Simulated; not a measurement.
CdTe: As on a Te site

Level of theory: DFT PBE, scalar-relativistic, plane waves, PAW. Settings: 420 eV cutoff, 2×2×2 k-mesh, Gaussian smearing of 0.01 eV, collinear spin in charge 0 alone.

Host crystal, relaxed:

```
Cd Te
1.0
     0.00000    3.30963    3.30963
     3.30963    0.00000    3.30963
     3.30963    3.30963    0.00000
Cd Te
1 1
Direct
  0.00000 0.00000 0.00000
  0.75000 0.75000 0.75000
```

Supercell of 54 atoms, rows in host cell vectors: 0 3 0; 0 0 3; 3 0 0. Atoms relax at the host's cell from a start displaced at random by 0.06 Å near the defect, so other minima may exist. The cell is small, so energies carry finite-size errors of tenths of an eV. The host's Kohn–Sham gap is 0.58 eV. Atoms are taken from and returned to the elements' standard states. Charged cells are corrected for image charges with the computed static dielectric tensor (mean 12.6) and aligned with the host's potential at far atoms (alignment terms reach 0.05 eV). No band-filling term is added, and the Fermi level counts from the host's valence band top.

Spin-orbit coupling is left out, which matters for the bands and energies of heavy elements.

Defect: As on a Te site at (0.750, 0.750, 0.750) of the host cell.

(1) What is the formation energy of the neutral defect?

(2) Does the neutral defect carry a moment, and how do its surroundings relax?

(3) Charges 0, -1 were computed. Which is stable where in the gap?

## Answers

(1) 1.49 eV.

(2) It changes the cell's moment by 0.24 μB (a fraction, from partly filled bands). The nearest neighbours before are 4 Cd at 2.87 Å; after relaxation the atoms near the site are 3 Cd at 2.63 Å, 1 Cd at 2.64 Å; the largest move is 0.24 Å.

(3) Among the charges computed the stable one is 0 at the valence band top, changing to -1 at 0.15 eV. In charge 0 the cell has partly filled bands: a level of the defect may be part filled, the carrier may sit in the host's bands, or levels may cross between the k points, so transitions that involve it are doubtful. Levels between neighbouring charges: (0/-1) 0.15 eV.

Cost: 3 runs of about 3.8 core-hours in all, on Intel Xeon Platinum 8259CL (Skylake/Cascade Lake) (shared hosts).